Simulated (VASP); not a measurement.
TiPd:

```xyz
2
Lattice="3.1800 0.0000 0.0000 0.0000 3.1800 0.0000 0.0000 0.0000 3.1800" Properties=species:S:1:pos:R:3 pbc="T T T"
Pd    0.0000    0.0000    0.0000
Ti    1.5900    1.5900    1.5900
```

* Program: VASP 6.6.1
* Task: single point
* Functional: PBE
* Potentials or basis: VASP PAW PBE potentials, release 64 (Pd, Ti_sv)
* Cutoff: 520 eV
* k mesh: 8 × 8 × 8
* Occupations: fermi-dirac, width 0.05 eV
* Spin: no spin polarisation

On this cell: pressure -0.6 GPa; largest force zero by symmetry; band gap on the k mesh none (metal or under the smearing width).

The same run follows on a disturbed copy (atoms moved at random, drawn with an rms of 0.05 Å):

```
Pd Ti
1.0
     3.18000    0.00000    0.00000
     0.00000    3.18000    0.00000
     0.00000    0.00000    3.18000
Pd Ti
1 1
Direct
  0.98753 0.00347 0.00229
  0.51128 0.49984 0.50092
```

Question: What changes?

Answer: The energy (extrapolated to zero smearing) moves by +4.6 meV/atom; pressure -0.3 GPa; largest force 0.238 eV/Å; band gap on the k mesh none (metal or under the smearing width).

Forces in eV/Å, atoms in the order of the input:
```
Pd   0.235 -0.036 -0.014
Ti  -0.235  0.036  0.014
```

Stress tensor (GPa, compression positive):
```
-0.44 -0.03 -0.01
-0.03 -0.27  0.00
-0.01  0.00 -0.27
```

Of two timed runs behind this (PBE single point; inputs of 2 atoms), the shorter took 10 s of wall time and the longer 58 s, on one MPI rank of Intel Xeon Platinum 8488C (Sapphire Rapids). Launch command: `mpirun -np 1 vasp_std > vasp.out`. The hosts were shared with other jobs, which can slow a run.
